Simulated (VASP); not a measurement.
# AlH3 (Pnnm) in VASP: a series of runs

Aim: see how the results for AlH3 move with the level of theory and the settings. Levels: r2SCAN, PBE. Tasks: electric field gradients.

All numbers are computed with VASP 6.6.1; they aren't measurements. Logs are shortened: lines on timing, memory, paths and dates and some standing lists are left out, and cuts for length are marked.

### 1 The structure

The structure is orthorhombic, space group Pnnm (No. 58). Conventional cell: a = 5.381 Å, b = 7.356 Å, c = 5.775 Å, α = 90.00°, β = 90.00°, γ = 90.00°. Al (site symmetry 2/m) has 6 H at 1.72 to 1.74 Å as nearest neighbours. Around Al (site symmetry m) lie 6 H at 1.68 to 1.76 Å. H (site symmetry 2/m) is surrounded by 2 Al at 1.68 Å. Around H (site symmetry 1) lie 2 Al at 1.72 to 1.73 Å. H (site symmetry m) is surrounded by 2 Al at 1.72 to 1.76 Å. H (site symmetry m) has 2 Al at 1.70 to 1.74 Å as nearest neighbours.

The cell comes from a database or a generator and needn't be the stable form of this composition.

### 2 Electric field gradients, r2SCAN

Input file POSCAR:

```
AlH3
1.0
    5.3806200000      0.0000000000      0.0000000000
    0.0000000000      7.3555300000      0.0000000000
    0.0000000000      0.0000000000      5.7750900000
Al H
6 18
Direct
    0.0000000000      0.0000000000      0.5000000000
    0.5000000000      0.5000000000      0.0000000000
    0.7889081082      0.0864852528      0.0000000000
    0.2110918918      0.9135147472      0.0000000000
    0.2889081082      0.4135147472      0.5000000000
    0.7110918918      0.5864852528      0.5000000000
    0.0000000000      0.5000000000      0.5000000000
    0.5000000000      0.0000000000      0.0000000000
    0.7965607094      0.0861150574      0.2987747344
    0.2034392906      0.9138849426      0.2987747344
    0.2965607094      0.4138849426      0.2012252656
    0.7034392906      0.5861150574      0.2012252656
    0.2034392906      0.9138849426      0.7012252656
    0.7965607094      0.0861150574      0.7012252656
    0.7034392906      0.5861150574      0.7987747344
    0.2965607094      0.4138849426      0.7987747344
    0.1009115312      0.1393933664      0.0000000000
    0.8990884688      0.8606066336      0.0000000000
    0.6009115312      0.3606066336      0.5000000000
    0.3990884688      0.6393933664      0.5000000000
    0.6787442664      0.3024985239      0.0000000000
    0.3212557336      0.6975014761      0.0000000000
    0.1787442664      0.1975014761      0.5000000000
    0.8212557336      0.8024985239      0.5000000000
```

Input file INCAR.step1:

```
ALGO = Normal ; EDIFF = 1E-4
ENCUT = 520 ; GGA = PE
ISMEAR = -1 ; LASPH = True
LCHARG = False ; LREAL = Auto
LWAVE = True ; NBANDS = 36
NELM = 80 ; PREC = Accurate
SIGMA = 0.02
```

Input file INCAR.step2:

```
ALGO = Normal ; EDIFF = 1E-8
ENCUT = 520 ; ISIF = 2
ISMEAR = -1 ; ISTART = 1
LASPH = True ; LCHARG = False
LEFG = True ; LMIXTAU = True
LREAL = Auto ; LWAVE = False
METAGGA = R2SCAN ; NBANDS = 36
NELM = 80 ; PREC = Accurate
SIGMA = 0.02
```

Input file KPOINTS:

```
k-points
0
Gamma
  5 4 4
```

Potentials or basis: VASP PAW PBE potentials, release 64 (Al, H).

Run with:

```sh
$ cat potpaw_PBE.64/Al/POTCAR potpaw_PBE.64/H/POTCAR > POTCAR
$ cp INCAR.step1 INCAR
$ mpirun -np 1 vasp_std > vasp.out
$ cp INCAR.step2 INCAR
$ mpirun -np 1 vasp_std > vasp.out
```

OUTCAR:

```text
EDIFF = 1E-8
   ENCUT = 520
   ISIF = 2
   ISMEAR = -1
   ISTART = 1
   LASPH = True
   LREAL = Auto
   METAGGA = R2SCAN
   NELM = 80
   PREC = Accurate

 ion  position               nearest neighbor table
   1  0.000  0.000  0.500-   9 1.72  10 1.72  13 1.72  14 1.72  23 1.74  24 1.74   3 3.17   4 3.17
                             3 3.17   4 3.17
   2  0.500  0.500  0.000-  11 1.72  12 1.72  15 1.72  16 1.72  21 1.74  22 1.74   5 3.17   6 3.17
                             5 3.17   6 3.17
   3  0.789  0.086  0.000-   8 1.68  21 1.70  17 1.72   9 1.73  14 1.73  18 1.76   4 2.60   1 3.17
                             1 3.17   4 3.36
   4  0.211  0.914  0.000-   8 1.68  22 1.70  18 1.72  10 1.73  13 1.73  17 1.76   3 2.60   1 3.17
                             1 3.17   3 3.36
   5  0.289  0.414  0.500-   7 1.68  23 1.70  19 1.72  11 1.73  16 1.73  20 1.76   6 2.60   2 3.17
                             2 3.17   6 3.36
   6  0.711  0.586  0.500-   7 1.68  24 1.70  20 1.72  12 1.73  15 1.73  19 1.76   5 2.60   2 3.17
                             2 3.17   5 3.36
   7  0.000  0.500  0.500-   5 1.68   6 1.68
   8  0.500  0.000  0.000-   3 1.68   4 1.68
   9  0.797  0.086  0.299-   1 1.72   3 1.73
  10  0.203  0.914  0.299-   1 1.72   4 1.73
  11  0.297  0.414  0.201-   2 1.72   5 1.73
  12  0.703  0.586  0.201-   2 1.72   6 1.73
[... 10 lines left out ...]
  23  0.179  0.198  0.500-   5 1.70   1 1.74
  24  0.821  0.802  0.500-   6 1.70   1 1.74

  LATTYP: Found a simple orthorhombic cell.
 ALAT       =     5.3806200000
 B/A-ratio  =     1.0733131126
 C/A-ratio  =     1.3670413447

  Lattice vectors:

 A1 = (  -5.3806200000,   0.0000000000,   0.0000000000)
 A2 = (   0.0000000000,   0.0000000000,   5.7750900000)
 A3 = (   0.0000000000,   7.3555300000,   0.0000000000)

Analysis of symmetry for initial positions (statically):
=====================================================================
 Subroutine PRICEL returns:
 Original cell was already a primitive cell.

 Routine SETGRP: Setting up the symmetry group for a
 simple orthorhombic supercell.

 Subroutine GETGRP returns: Found  8 space group operations
 (whereof  4 operations were pure point group operations)
 out of a pool of  8 trial point group operations.

The static configuration has the point symmetry C_2h.
 The point group associated with its full space group is D_2h.

Analysis of symmetry for dynamics (positions and initial velocities):
=====================================================================
 Subroutine PRICEL returns:
 Original cell was already a primitive cell.

 Routine SETGRP: Setting up the symmetry group for a
 simple orthorhombic supercell.

 Subroutine GETGRP returns: Found  8 space group operations
 (whereof  4 operations were pure point group operations)
 out of a pool of  8 trial point group operations.

The dynamic configuration has the point symmetry C_2h.
 The point group associated with its full space group is D_2h.

 Subroutine INISYM returns: Found  8 space group operations
 (whereof  4 operations are pure point group operations),
 and found     1 'primitive' translations

----------------------------------------------------------------------------------------

                                     Primitive cell

  volume of cell :     228.5625

  direct lattice vectors                    reciprocal lattice vectors
     5.380620000  0.000000000  0.000000000     0.185852188  0.000000000  0.000000000
     0.000000000  7.355530000  0.000000000     0.000000000  0.135952134  0.000000000
     0.000000000  0.000000000  5.775090000     0.000000000  0.000000000  0.173157475

  length of vectors
     5.380620000  7.355530000  5.775090000     0.185852188  0.135952134  0.173157475

  position of ions in fractional coordinates (direct lattice)
     0.000000000  0.000000000  0.500000000
     0.500000000  0.500000000  0.000000000
     0.788908108  0.086485253  0.000000000
     0.211091892  0.913514747  0.000000000
     0.288908108  0.413514747  0.500000000
     0.711091892  0.586485253  0.500000000
[... 16 lines left out ...]
     0.178744266  0.197501476  0.500000000
     0.821255734  0.802498524  0.500000000
[... 108 lines left out ...]
   TEBEG  =    0.0;   TEEND  =   0.0 temperature during run
   PSTRESS=    0.0 pullay stress
   NELECT =      36.0000    total number of electrons
   NUPDOWN=      -1.0000    fix difference up-down
   EMIN   =  10.00;   EMAX   =-10.00  energy-range for DOS
   EFERMI =   0.00;   METHOD = LEGACY
   ISMEAR =    -1;   SIGMA  =   0.02  broadening in eV -4-tet -1-fermi 0-gaus
   EFERMI_NEDOS =   21; number of points for ismear=-14 and -15
   IALGO  =     38    algorithm
   IMIX   =      4    mixing-type and parameters
     AMIX     =   0.40;   BMIX     =  1.00
     AMIX_MAG =   1.60;   BMIX_MAG =  1.00
  volume/ion in A,a.u.               =       9.52        64.27
  Fermi-wavevector in a.u.,A,eV,Ry     =   0.884112  1.670730 10.635050  0.781654
  Thomas-Fermi vector in A             =   2.004968
   LORBIT       =      0    0 simple, 1 ext, 2 COOP (PROOUT), +10 PAW based schemes
   METAGGA = R2SCAN    functional components
   LHFCALC =     F    Hartree Fock is set to
   AEXX    =    0.0000 exact exchange contribution
   IVDW    =     0    specifies the selected vdW correction
   LEPSILON=     F    determine dielectric tensor
   LRPA    =     F    only Hartree local field effects (RPA)
 non-spin polarized calculation
  energy-cutoff  :      520.00
  volume of cell :      228.56
 maximum number of plane-waves:      6174
   NGX = 21   NGY = 27   NGZ = 21

 number of electron      35.9999996 magnetization

 Free energy of the ion-electron system (eV)
  ---------------------------------------------------
  ext. energy  EPLUGINS =         0.00000000
  ---------------------------------------------------
  free energy    TOTEN  =      -103.96883040 eV

  energy without entropy =     -103.96883040  energy(sigma->0) =     -103.96883040

 E-fermi :   0.4968     XC(G=0):  -8.4745

 val. band max:        0.0910596268   @ k =   0.4000   0.0000   0.0000
 cond. band min:       3.9926362691   @ k =   0.2000   0.0000   0.0000
 fundamental gap:      3.9015766422
 Fermi energy:         0.4967861096

 k-point     1 :       0.0000    0.0000    0.0000
  band No.  band energies     occupation
      1      -8.8530      2.00000
      2      -7.5677      2.00000
      3      -5.3483      2.00000
      4      -5.2513      2.00000
      5      -4.7275      2.00000
      6      -4.1086      2.00000
[... 781 lines left out ...]
     29       7.5903      0.00000
     30       7.7194      0.00000

 [... further k-points ...]

 [bands above 30 left out]

------------------------ aborting loop because EDIFF is reached ----------------------------------------

  FORCE on cell =-STRESS in cart. coord.  units (eV):
  Direction    XX          YY          ZZ          XY          YZ          ZX
  --------------------------------------------------------------------------------------
  -------------------------------------------------------------------------------------
  Total       -1.4065039     -1.4382380     -1.7875085      0.0000000      0.0000000      0.0000000
  in kB       -9.8593087    -10.0817585    -12.5300744      0.0000000      0.0000000      0.0000000
  external PRESSURE =     -10.8237139 kB  Pullay stress =       0.0000000 kB

 VOLUME and BASIS-vectors are now :
 -----------------------------------------------------------------------------
  energy-cutoff  :      520.00
  volume of cell :      228.56
      direct lattice vectors                 reciprocal lattice vectors
     5.380620000  0.000000000  0.000000000     0.185852188  0.000000000  0.000000000
     0.000000000  7.355530000  0.000000000     0.000000000  0.135952134  0.000000000
     0.000000000  0.000000000  5.775090000     0.000000000  0.000000000  0.173157475

 POSITION                                       TOTAL-FORCE (eV/Angst)
 -----------------------------------------------------------------------------------
      0.00000      0.00000      2.88754         0.000000      0.000000     -0.000000
      2.69031      3.67776      0.00000         0.000000      0.000000     -0.000000
      4.24481      0.63614      0.00000        -0.030385     -0.011357     -0.000000
      1.13581      6.71939      0.00000         0.030385      0.011357     -0.000000
      1.55450      3.04162      2.88754        -0.030385      0.011357     -0.000000
      3.82612      4.31391      2.88754         0.030385     -0.011357     -0.000000
[... 16 lines left out ...]
      0.96175      1.45273      2.88754        -0.021565      0.002211     -0.000000
      4.41887      5.90280      2.88754         0.021565     -0.002211     -0.000000
 -----------------------------------------------------------------------------------
    total drift:                                0.000000     -0.000000      0.000000

  FREE ENERGIE OF THE ION-ELECTRON SYSTEM (eV)
  ---------------------------------------------------
  free  energy   TOTEN  =      -103.9688304034 eV

  energy  without entropy=     -103.9688304034  energy(sigma->0) =     -103.96883040

 Electric field gradients (V/A^2)
---------------------------------------------------------------------
 ion       V_xx      V_yy      V_zz      V_xy      V_xz      V_yz
---------------------------------------------------------------------
   1      -2.832     8.016    -5.184     4.966    -0.000     0.000
   2      -2.832     8.016    -5.184    -4.966     0.000    -0.000
   3      -8.007     1.333     6.674     2.200    -0.000     0.000
   4      -8.007     1.333     6.674     2.200     0.000    -0.000
   5      -8.007     1.333     6.674    -2.200     0.000     0.000
   6      -8.007     1.333     6.674    -2.200    -0.000    -0.000
[... 16 lines left out ...]
  23      -2.820    10.467    -7.646     8.950    -0.000    -0.000
  24      -2.820    10.467    -7.646     8.950     0.000    -0.000
---------------------------------------------------------------------

 Electric field gradients after diagonalization (V/A^2)
 (convention: |V_zz| > |V_xx| > |V_yy|)
----------------------------------------------------------------------
 ion       V_xx      V_yy      V_zz     asymmetry (V_yy - V_xx)/ V_zz
----------------------------------------------------------------------
   1      -5.184    -4.762     9.946       0.042
   2      -5.184    -4.762     9.946       0.042
   3       6.674     1.826    -8.499       0.570
   4       6.674     1.826    -8.499       0.570
   5       6.674     1.826    -8.499       0.570
   6       6.674     1.826    -8.499       0.570
[... 16 lines left out ...]
  23      -7.646    -7.323    14.969       0.022
  24      -7.646    -7.323    14.969       0.022
----------------------------------------------------------------------

           NMR quadrupolar parameters

 Cq : quadrupolar parameter    Cq=e*Q*V_zz/h
 eta: asymmetry parameters     (V_yy - V_xx)/ V_zz
 Q  : nuclear electric quadrupole moment in mb (millibarn)
----------------------------------------------------------------------
 ion       Cq(MHz)       eta       Q (mb)
----------------------------------------------------------------------
   1       0.024       0.042       1.000
   2       0.024       0.042       1.000
   3      -0.021       0.570       1.000
   4      -0.021       0.570       1.000
   5      -0.021       0.570       1.000
   6      -0.021       0.570       1.000
[... 16 lines left out ...]
  23       0.036       0.022       1.000
  24       0.036       0.022       1.000
----------------------------------------------------------------------
```

Wall time 41 min (1 thread of AMD EPYC 7R43 (Zen 3), shared host); peak memory 0.36 GiB.

Results:

```
Free energy            : -103.9688 eV
Pressure               : -1.1 GPa
Largest force          : 0.151 eV/Å
Band gap on the k mesh : 3.90 eV, indirect (least direct gap 4.05 eV)
```

Forces on the atoms (eV/Å):
```
Al   0.000  0.000  0.000
Al   0.000  0.000  0.000
Al  -0.030 -0.011  0.000
Al   0.030  0.011  0.000
Al  -0.030  0.011  0.000
Al   0.030 -0.011  0.000
H    0.000  0.000  0.000
H    0.000  0.000  0.000
H    0.066 -0.035 -0.021
H   -0.066  0.035 -0.021
H    0.066  0.035  0.021
H   -0.066 -0.035  0.021
H   -0.066  0.035  0.021
H    0.066 -0.035  0.021
H   -0.066 -0.035 -0.021
H    0.066  0.035 -0.021
H   -0.071 -0.133  0.000
H    0.071  0.133  0.000
H   -0.071  0.133  0.000
H    0.071 -0.133  0.000
H   -0.022 -0.002  0.000
H    0.022  0.002  0.000
H   -0.022  0.002  0.000
H    0.022 -0.002  0.000
```

Levels at points of the mesh, in eV from the valence-band top:
```csv
k point,band 15,band 16,band 17,band 18,band 19,band 20,band 21,band 22
"(0.00, 0.00, 0.00)",-1.66,-1.61,-1.30,-0.47,4.23,4.28,4.81,5.80
"(0.00, 0.50, 0.00)",-1.60,-1.60,-0.87,-0.87,4.02,4.02,5.48,5.48
"(0.00, 0.00, 0.50)",-1.12,-1.12,-1.03,-1.03,4.23,4.23,5.69,5.69
"(0.00, 0.50, 0.50)",-1.09,-1.09,-0.77,-0.77,4.57,4.57,5.52,5.52
```

Electric field gradients, principal values (V/Å²):
| atom | Vxx | Vyy | Vzz |
| --- | --- | --- | --- |
| 1 Al | -4.762 | -5.184 | 9.946 |
| 2 Al | -4.762 | -5.184 | 9.946 |
| 3 Al | 1.826 | 6.674 | -8.499 |
| 4 Al | 1.826 | 6.674 | -8.499 |
| 5 Al | 1.826 | 6.674 | -8.499 |
| 6 Al | 1.826 | 6.674 | -8.499 |
| 7 H | -8.622 | -8.673 | 17.295 |
| 8 H | -8.622 | -8.673 | 17.295 |
| 9 H | -4.600 | -7.265 | 11.865 |
| 10 H | -4.600 | -7.265 | 11.865 |
| 11 H | -4.600 | -7.265 | 11.865 |
| 12 H | -4.600 | -7.265 | 11.865 |
| 13 H | -4.600 | -7.265 | 11.865 |
| 14 H | -4.600 | -7.265 | 11.865 |
| 15 H | -4.600 | -7.265 | 11.865 |
| 16 H | -4.600 | -7.265 | 11.865 |
| 17 H | 0.377 | 5.636 | -6.013 |
| 18 H | 0.377 | 5.636 | -6.013 |
| 19 H | 0.377 | 5.636 | -6.013 |
| 20 H | 0.377 | 5.636 | -6.013 |
| 21 H | -7.323 | -7.646 | 14.969 |
| 22 H | -7.323 | -7.646 | 14.969 |
| 23 H | -7.323 | -7.646 | 14.969 |
| 24 H | -7.323 | -7.646 | 14.969 |

Caveat: the PAW data sets were made with another functional, which shifts forces and pressure a little; an odd mesh through Γ misses points on the zone boundary, where band edges often lie. r2SCAN opens gaps a little over a GGA but as a rule still falls short of measured ones.

[end of part 1 of 2]
